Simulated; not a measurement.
# CrClO (Pmmn): equation of state

One table from this session's results is given with a row withheld; the runs are named, their logs left out.

Method: DFT r²SCAN, scalar-relativistic, plane waves, PAW.

1 further run of the same task is left out (it didn't finish). Runs told in other sessions of the task aren't counted.

## The system as given

Symmetry: Pmmn, No. 59, orthorhombic system. The conventional cell has a = 3.192 Å, b = 3.861 Å, c = 8.030 Å, α = 90.00°, β = 90.00°, γ = 90.00°. Cl (site symmetry mm2) is surrounded by 2 Cr at 2.33 Å. Cr (site symmetry mm2) has 4 O at 1.98 to 2.03 Å and 2 Cl at 2.33 Å in its first shell of neighbours. O (site symmetry mm2) has 4 Cr at 1.98 to 2.03 Å in its first shell of neighbours.

As a file:

```xyz
6
Lattice="3.1923 0.0000 0.0000 0.0000 3.8605 0.0000 0.0000 0.0000 8.0296" Properties=species:S:1:pos:R:3 pbc="T T T"
Cl    0.0000    1.9303    5.4964
Cl    1.5962    0.0000    2.5332
Cr    0.0000    0.0000    0.8406
Cr    1.5962    1.9303    7.1891
O     1.5962    0.0000    7.6179
O     0.0000    1.9303    0.4117
```

This cell comes from an earlier session at r²SCAN: 16.493 Å³/atom at -0.01 GPa, on a 10×8×4 mesh.

Volume factors to run: 0.980, 1.020, 0.960, 1.040, 1.070.

Set-up of the first run:

The input, input.yaml:

```yaml
crystal:
  lattice:
    - [3.1709110563, 0.0, 0.0]
    - [0.0, 3.8346053262, 0.0]
    - [0.0, 0.0, 7.9757546342]
  atoms:
    - { symbol: Cl, position: [0.0, 0.5, 0.6845135676] }
    - { symbol: Cl, position: [0.5, 0.0, 0.3154864324] }
    - { symbol: Cr, position: [0.0, 0.0, 0.1046845657], spin: 2.69 }
    - { symbol: Cr, position: [0.5, 0.5, 0.8953154343], spin: 2.69 }
    - { symbol: O, position: [0.5, 0.0, 0.9487221096] }
    - { symbol: O, position: [0.0, 0.5, 0.0512778904] }
basis:
  ecutwfc: 500
  ecutrho_ratio: 4
kpoints:
  mp_grid: { grid: [10, 8, 4] }
hamiltonian:
  xc: r2scan
scf:
  occupations: { method: gaussian, width: 0.05 }
output:
  forces: true
  stress: true
  eigenvalues: true
  populations: true
magnetization:
  spin_polarized: true
relax:
  f_tol: 0.01
  max_steps: 40
  cell: { stress_tol: 0.1, fix: [volume] }
```

The run is started by

```sh
$ dft run input.yaml --threads 4 --pin off --max-ram 7168MiB --backend cpu --events-out ev --progress --plain --runs-dir out
```

Steps of the session up to this table: At 0.980 of the relaxed volume; Volume × 1.020; At 0.960 of the relaxed volume; At 1.040 of the relaxed volume; Scaling the volume by 1.070.

One of the session's tables, all rows but one given; the rest of the session is left out.

It belongs to the step «The fit». 

| volume (Å³/atom) | energy (meV/atom) | pressure (GPa) | gap (eV) |
| --- | --- | --- | --- |
| 15.833 | 1.59 | 0.90 | 1.56 |
| 16.163 | 0.33 | 0.35 | 1.57 |
| 16.493 | 0.00 | -0.01 | 1.57 |
| 16.823 | 0.28 | -0.22 | 1.58 |
| 17.153 | ? | ? | ? |
| 17.647 | 2.11 | -0.40 | 1.60 |

Estimate the missing values for volume (Å³/atom) = 17.153.

Worked estimate for «energy (meV/atom)». A straight line through the neighbours (16.823, 0.28) and (17.647, 2.11) gives 0.28 + (2.11 − 0.28) × (17.153 − 16.823) / (17.647 − 16.823) = 1.01; a parabola fitted to 3 rows on both sides gives 0.82.

**Answer.** energy (meV/atom): 0.91; pressure (GPa): -0.33; gap (eV): 1.59. In «energy (meV/atom)» the line misses by +0.10 and the parabola by -0.09.

To keep in mind: Warnings in the runs' records: stability check not made.

Run times: 6 of the runs behind this (inputs of 6 atoms) took 89 s to 2.5 min of wall time each (median 2.1 min), on 4 threads of Arm Neoverse V2. The hosts were shared with other jobs. The program was a development build.
